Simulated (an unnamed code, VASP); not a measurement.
# Sn24O47 (V_O hop (2.6 A)): VASP beside the unnamed code, part 2 of 2

Aim: how closely do two programs agree when they are given the same cell, functional and k mesh? The cell is taken from a series of runs on this material, whose earlier steps may have relaxed, scaled, displaced or heated it; both programs get it as it stands.

VASP 6.6.1 and the unnamed code.

So far. Step 4 (Differences): The largest component of a force difference here is 41 meV/Å. A gap on the mesh is an upper bound, since the band edges may lie between its points.

### Step 5. The unnamed code: single point, PBEsol, pair 2

Level of this step: the unnamed code beside VASP: Kohn-Sham DFT, plane waves, PBEsol (unnamed code).

A single point takes one fixed geometry, so differences don't come from the geometry; what else differs is listed under the comparison.

The cell is taken from a series of runs on this material, whose earlier steps may have relaxed, scaled, displaced or heated it; both programs get it as it stands.

Input file input.yaml:

```yaml
crystal:
  lattice:
    - [9.53562392, 0.0, 0.0]
    - [0.0, 9.53562392, 0.0]
    - [0.0, 0.0, 9.63570775]
  atoms:
    - { symbol: Sn, position: [0.24745355, 0.24725044, 0.16653834] }
    - { symbol: Sn, position: [-0.00012229, -0.00030361, 0.0004012] }
    - { symbol: O, position: [0.0934109, 0.39997768, 0.16736502] }
    - { symbol: O, position: [0.4001849, 0.09321128, 0.16735811] }
    - { symbol: O, position: [0.15113295, 0.15093609, 0.00025561] }
    - { symbol: O, position: [0.34608096, 0.34588775, 0.00075941] }
    - { symbol: Sn, position: [0.25438744, 0.25418424, 0.500433] }
    - { symbol: Sn, position: [0.00063066, 0.00039904, 0.33317249] }
    - { symbol: O, position: [0.09603195, 0.40131875, 0.50034799] }
    - { symbol: O, position: [0.40151548, 0.09582372, 0.50034682] }
    - { symbol: O, position: [0.15287921, 0.15267526, 0.33568932] }
    - { symbol: O, position: [0.34732644, 0.34711975, 0.32672824] }
    - { symbol: Sn, position: [0.24750587, 0.24730341, 0.83444382] }
    - { symbol: Sn, position: [0.00070637, 0.00046768, 0.66761897] }
    - { symbol: O, position: [0.09390627, 0.40042491, 0.83360154] }
    - { symbol: O, position: [0.40063456, 0.09370969, 0.8336104] }
    - { symbol: O, position: [0.15293661, 0.1527301, 0.66486088] }
    - { symbol: O, position: [0.34738405, 0.34717372, 0.67452037] }
    - { symbol: Sn, position: [0.24761549, 0.75245933, 0.16597016] }
    - { symbol: Sn, position: [-0.0001469, 0.49988043, 0.00040747] }
    - { symbol: O, position: [0.09690265, 0.90344616, 0.16834808] }
    - { symbol: O, position: [0.40019159, 0.60084859, 0.15830339] }
    - { symbol: O, position: [0.15131005, 0.65408371, 0.00026947] }
    - { symbol: O, position: [0.34573473, 0.84843262, 0.00053566] }
    - { symbol: Sn, position: [0.24270716, 0.75641492, 0.50039741] }
    - { symbol: Sn, position: [1.02e-06, 0.49976504, 0.33360717] }
    - { symbol: O, position: [0.09506519, 0.90410575, 0.50039042] }
    - { symbol: O, position: [0.16187558, 0.64594231, 0.33510356] }
    - { symbol: O, position: [0.35467737, 0.83684013, 0.33639887] }
    - { symbol: Sn, position: [0.2475302, 0.75236785, 0.83484702] }
    - { symbol: Sn, position: [0.00011123, 0.49957641, 0.66722128] }
    - { symbol: O, position: [0.09682319, 0.90336638, 0.83245953] }
    - { symbol: O, position: [0.40002287, 0.60066572, 0.84255091] }
    - { symbol: O, position: [0.16266381, 0.64526455, 0.66499244] }
    - { symbol: O, position: [0.35402226, 0.83758968, 0.66512879] }
    - { symbol: Sn, position: [0.75266334, 0.24741086, 0.16597298] }
    - { symbol: Sn, position: [0.50009239, -0.00035446, 0.00040764] }
    - { symbol: O, position: [0.60106302, 0.39999092, 0.15828323] }
    - { symbol: O, position: [0.90364353, 0.09669129, 0.16836754] }
    - { symbol: O, position: [0.65430337, 0.15109471, 0.00027037] }
    - { symbol: O, position: [0.84866039, 0.345502, 0.00053648] }
    - { symbol: Sn, position: [0.75665281, 0.24246809, 0.50039686] }
    - { symbol: Sn, position: [0.49996549, -0.00019782, 0.33360789] }
    - { symbol: O, position: [0.49280775, 0.49259548, 0.50048162] }
    - { symbol: O, position: [0.90432639, 0.09483042, 0.50039325] }
    - { symbol: O, position: [0.64612898, 0.16169714, 0.33511783] }
    - { symbol: O, position: [0.83703492, 0.35447462, 0.33641187] }
    - { symbol: Sn, position: [0.75257586, 0.24732139, 0.83484538] }
    - { symbol: Sn, position: [0.49977539, -8.46e-05, 0.66722177] }
    - { symbol: O, position: [0.60088389, 0.39982, 0.84257916] }
    - { symbol: O, position: [0.90356664, 0.09661193, 0.83243777] }
    - { symbol: O, position: [0.64545131, 0.16248752, 0.66497919] }
    - { symbol: O, position: [0.83777618, 0.35382538, 0.66511459] }
    - { symbol: Sn, position: [0.7521429, 0.75193968, 0.166517] }
    - { symbol: Sn, position: [0.49967126, 0.49948961, 0.00043586] }
    - { symbol: O, position: [0.59913317, 0.90509057, 0.16747912] }
    - { symbol: O, position: [0.90527569, 0.59891211, 0.1674713] }
    - { symbol: O, position: [0.65375053, 0.65357073, 9.164e-05] }
    - { symbol: O, position: [0.84867353, 0.84846481, 0.00058162] }
    - { symbol: Sn, position: [0.749045, 0.74884187, 0.50040917] }
    - { symbol: Sn, position: [0.5010225, 0.50079607, 0.30792139] }
    - { symbol: O, position: [0.59934912, 0.90479943, 0.50047926] }
    - { symbol: O, position: [0.90499373, 0.59913829, 0.500477] }
    - { symbol: O, position: [0.65291849, 0.65272113, 0.32956532] }
    - { symbol: O, position: [0.84790819, 0.84769053, 0.33481843] }
    - { symbol: Sn, position: [0.75221215, 0.75200935, 0.83416522] }
    - { symbol: Sn, position: [0.50098065, 0.50074402, 0.69292862] }
    - { symbol: O, position: [0.59959064, 0.90559927, 0.83320034] }
    - { symbol: O, position: [0.90578607, 0.59937094, 0.8332095] }
    - { symbol: O, position: [0.65299198, 0.65279128, 0.67083201] }
    - { symbol: O, position: [0.84797824, 0.84775796, 0.66624689] }
basis:
  ecutwfc: 420
  xc_grid: 2
hamiltonian:
  xc: pbesol
  pseudopotentials: { kind: paw, paw: { folder: soft_1 }, xc_functional: pbe }
kpoints:
  mp_grid: { grid: [2, 2, 2], shift: [0.5, 0.5, 0.5] }
scf:
  occupations: { method: fixed }
  max_iter: 120
output:
  forces: true
  eigenvalues: true
checkpoint:
  write: "../q0.top.mesh.run"
  compress: false
  write_wavefunctions: false
  write_every: 100000
```

The run is started by

```console
$ dft run input.yaml --threads 4 --pin off --max-ram 8478MiB --backend cpu --events-out ev --progress --plain --runs-dir out
```

Numbers of over 12 decimals in the logs are rounded to 6 here.

Output:

```text
[...]
Crystal: 71 atoms, lattice volume = 876.157 Å³
Basis set: ecut = 420 eV, 17081 PW (Γ), exchange–correlation on 128×128×144 points (8 copies of the dense FFT grid, shifted against one another)
Bands: 380, of which v1, the nominal top of the filled ones, is band 309 counted from 1 (308 counted from 0)
Symmetry: 1 space group operations
[...]
k-points: 4 of 8 (time reversal used)
[...]
SCF converged after 11 iterations
Free energy (F): -169154.480174 eV
[...]
Internal energy: -169154.480174 eV  (E = F + TS)
E sigma→0 (E₀):  -169154.480174 eV
Fermi energy:    10.873218 eV
[...]
k-point 2: bands = [... 305 lower, 8.5844, 8.5929, 8.8576, 10.8561, 11.8710, 12.4394, 12.6344, 12.8216, ... 45 higher]
  k-point 3: bands = [... 305 lower, 8.5844, 8.5929, 8.8576, 10.8561, 11.8710, 12.4394, 12.6344, 12.8216, ... 45 higher]
```

Elapsed: 98 s, on 4 threads of Arm Neoverse V1, shared host; peak memory 5.4 GiB.

### Step 6. VASP: single point, PBEsol, pair 2

The same cell, functional and mesh now go to VASP, with its own data sets.

Input file INCAR:

```
SYSTEM = Sn24O47
PREC = Accurate
ENCUT = 520
EDIFF = 1E-06
NELM = 120
ISMEAR = 0
SIGMA = 0.01
LREAL = Auto
ALGO = Normal
GGA = PS
NBANDS = 360
LORBIT = 11
LWAVE = .FALSE.
LCHARG = .FALSE.
ISIF = 2
ISYM = 0
LASPH = .TRUE.
GGA_COMPAT = .FALSE.
EFERMI = MIDGAP
KPAR = 4
```

Input file POSCAR:

```
Sn24O47
1.0
    9.5356239186      0.0000000000      0.0000000000
    0.0000000000      9.5356239186      0.0000000000
    0.0000000000      0.0000000000      9.6357077492
Sn O
24 47
Direct
    0.2474535496      0.2472504415      0.1665383359
    0.9998886028      0.9996854947      0.0004012012
    0.2543873939      0.2541842858      0.5004329970
    0.0006164008      0.0004132927      0.3331724903
    0.2475061914      0.2473030834      0.8344438157
    0.0006885783      0.0004854701      0.6676189661
    0.2476147272      0.7524597794      0.1659715709
    0.9998508703      0.4998848554      0.0004075545
    0.2426891782      0.7564323089      0.5003971325
    0.0000031505      0.4997637126      0.3336075304
    0.2475273514      0.7523703004      0.8348462020
    0.0001148650      0.4995743506      0.6672215264
    0.7526628875      0.2474116191      0.1659715709
    0.5000879635      0.9996477622      0.0004075545
    0.7566354170      0.2424860700      0.5003971325
    0.4999668208      0.9998000424      0.3336075304
    0.7525734086      0.2473242433      0.8348462020
    0.4997774588      0.9999117570      0.6672215264
    0.7521428456      0.7519397374      0.1665169951
    0.4996819891      0.4994788810      0.0004358625
    0.7490449882      0.7488418802      0.5004091744
    0.5010108353      0.5008077272      0.3079213892
    0.7522123064      0.7520091983      0.8341652244
    0.5009638887      0.5007607806      0.6929286237
    0.0934126478      0.3999797331      0.1673615632
    0.4001828412      0.0932095398      0.1673615632
    0.1511360731      0.1509329649      0.0002556095
    0.3460859068      0.3458827987      0.0007594099
    0.0960293910      0.4013155590      0.5003474072
    0.4015186672      0.0958262829      0.5003474072
    0.1528787909      0.1526756828      0.3356893244
    0.3473246452      0.3471215370      0.3267282394
    0.0939095352      0.4004281823      0.8336059693
    0.4006312904      0.0937064271      0.8336059693
    0.1529349096      0.1527318016      0.6648608751
    0.3473804358      0.3471773277      0.6745203712
    0.0968985207      0.9034432908      0.1683578108
    0.4001928086      0.6008542518      0.1582933100
    0.1513039320      0.6540919852      0.0002699214
    0.3457199194      0.8484449539      0.0005360710
    0.0950493609      0.9041145146      0.5003918377
    0.1618879163      0.6459340882      0.3351106903
    0.3546775492      0.8368359693      0.3364053689
    0.0968191136      0.9033649550      0.8324486488
    0.4000229896      0.6006732537      0.8425650312
    0.1626772180      0.6452563782      0.6649858154
    0.3540253716      0.8375813712      0.6651216926
    0.6010573598      0.3999897006      0.1582933100
    0.9036463989      0.0966954126      0.1683578108
    0.6542950933      0.1511008239      0.0002699214
    0.8486480620      0.3455168112      0.0005360710
    0.4928031664      0.4926000583      0.5004816231
    0.9043176226      0.0948462527      0.5003918377
    0.6461371964      0.1616848082      0.3351106903
    0.8370390774      0.3544744411      0.3364053689
    0.6008763618      0.3998198815      0.8425650312
    0.9035680632      0.0966160055      0.8324486488
    0.6454594863      0.1624741099      0.6649858154
    0.8377844792      0.3538222635      0.6651216926
    0.5991241914      0.9050815744      0.1674752119
    0.9052846824      0.5989210832      0.1674752119
    0.6537621878      0.6535590798      0.0000916416
    0.8486707272      0.8484676191      0.0005816158
    0.5993452584      0.9047950244      0.5004781332
    0.9049981324      0.5991421503      0.5004781332
    0.6529213680      0.6527182599      0.3295653154
    0.8479009162      0.8476978081      0.3348184261
    0.5995823436      0.9055911158      0.8332049196
    0.9057942238      0.5993792354      0.8332049196
    0.6529931867      0.6527900786      0.6708320084
    0.8479696539      0.8477665458      0.6662468883
```

Input file KPOINTS:

```
Points of the shifted mesh
8
Reciprocal
 0.2500000000  0.2500000000  0.2500000000 1
 0.2500000000  0.2500000000  0.7500000000 1
 0.2500000000  0.7500000000  0.2500000000 1
 0.2500000000  0.7500000000  0.7500000000 1
 0.7500000000  0.2500000000  0.2500000000 1
 0.7500000000  0.2500000000  0.7500000000 1
 0.7500000000  0.7500000000  0.2500000000 1
 0.7500000000  0.7500000000  0.7500000000 1
```

The projector-augmented-wave data sets are Sn_d and O (PBE family, release 64).

The run is started by

```console
$ mpirun -np 8 vasp_std
```

Output:

```text
[banner, memory and clock lines left out]
running    8 mpi-ranks, on    1 nodes
[...]
[... a notice as in an earlier step ...]

 [... a notice as in an earlier step ...]

 LDA part: xc-table for (Slater+PW92), standard interpolation
 POSCAR, INCAR and KPOINTS ok, starting setup
[...]
entering main loop
       N       E                     dE             d eps       ncg     rms          rms(c)
DAV:   1     0.138663268992E+05    0.13866E+05   -0.23173E+05  5760   0.272E+03
DAV:   2     0.299743814962E+04   -0.10869E+05   -0.10458E+05  5760   0.860E+02
DAV:   3    -0.923146134427E+02   -0.30898E+04   -0.29329E+04  6048   0.351E+02
DAV:   4    -0.508203399856E+03   -0.41589E+03   -0.40557E+03  6680   0.135E+02
[...]
DAV:  14    -0.464749573631E+03   -0.33042E-05   -0.59165E-05  8336   0.313E-02    0.109E-02
DAV:  15    -0.464749573407E+03    0.22461E-06   -0.10547E-05  7104   0.123E-02    0.535E-03
DAV:  16    -0.464749572551E+03    0.85546E-06   -0.37726E-06  5080   0.644E-03
   1 F= -.46474957E+03 E0= -.46474957E+03  d E =0.000000E+00
```

From OUTCAR (step 6):

```text
 POSITION                                       TOTAL-FORCE (eV/Angst)
 -----------------------------------------------------------------------------------
      2.35962      2.35769      1.60471        -0.016558     -0.019414     -0.012607
      9.53456      9.53262      0.00387         0.001209     -0.000892     -0.000979
      2.42574      2.42381      4.82203         0.002687      0.002577      0.008141
      0.00588      0.00394      3.21035        -0.009985     -0.006928      0.020695
      2.36013      2.35819      8.04046        -0.011132     -0.010335      0.006398
      0.00657      0.00463      6.43298        -0.006370     -0.005179     -0.014756
      2.36116      7.17517      1.59925         0.000858      0.006148     -0.007793
      9.53420      4.76671      0.00393         0.000404      0.003410     -0.000458
      2.31419      7.21305      4.82168         0.014742     -0.014754     -0.001580
      0.00003      4.76556      3.21454        -0.004512     -0.007744      0.006731
      2.36033      7.17432      8.04433        -0.008537      0.003281      0.012692
      0.00110      4.76375      6.42915         0.010112      0.008454     -0.008375
      7.17711      2.35922      1.59925         0.009141     -0.002282     -0.009997
      4.76865      9.53227      0.00393         0.001458     -0.001419      0.000330
[...]
-----------------------------------------------------------------------------------
    total drift:                                0.015473      0.025299     -0.031119

  FREE ENERGIE OF THE ION-ELECTRON SYSTEM (eV)
  ---------------------------------------------------
  free  energy   TOTEN  =      -464.7495725513 eV

  energy  without entropy=     -464.7495725513  energy(sigma->0) =     -464.74957255
```

The run ends at a pressure of 5.21 GPa, with forces up to 0.053 eV/Å.

### Step 7. Side by side

Compared:

| quantity | unnamed code | VASP | difference |
| --- | --- | --- | --- |
| gap on the k mesh (eV) | 0.998 | 0.992 | +0.006 |

The largest component of a force difference here is 58 meV/Å. A gap on the mesh is an upper bound, since the band edges may lie between its points.

### Step 8. Summary of results

* r.m.s. force difference (single point, PBEsol, pair 1): 12 meV/Å
* r.m.s. force difference (single point, PBEsol, pair 2): 14 meV/Å

The r.m.s. force difference is 14 meV/Å (single point, PBEsol, pair 2), beyond the 12 meV/Å picked in this series as the mark of a large difference. What causes the difference of the single point, PBEsol, pair 1 pair stays open here. What causes the difference of the single point, PBEsol, pair 2 pair stays open here. How closely two codes agree says nothing of how well the functional describes the real material.

[Lines on the potential files, build, host, timing and source positions are cut from VASP's logs without a mark.]

[Logs are printed without paths, hosts, clocks, repeated set-up lines and the standing remarks that a program may print on its own settings, such as how far it seeks lower states.]

[Hosts, paths, dates, database ids (printed as entryN), source tags and the programs' standing remarks are cut or masked in the printed files.]

[VASP runs that did not converge can be left out without a line of their own.]
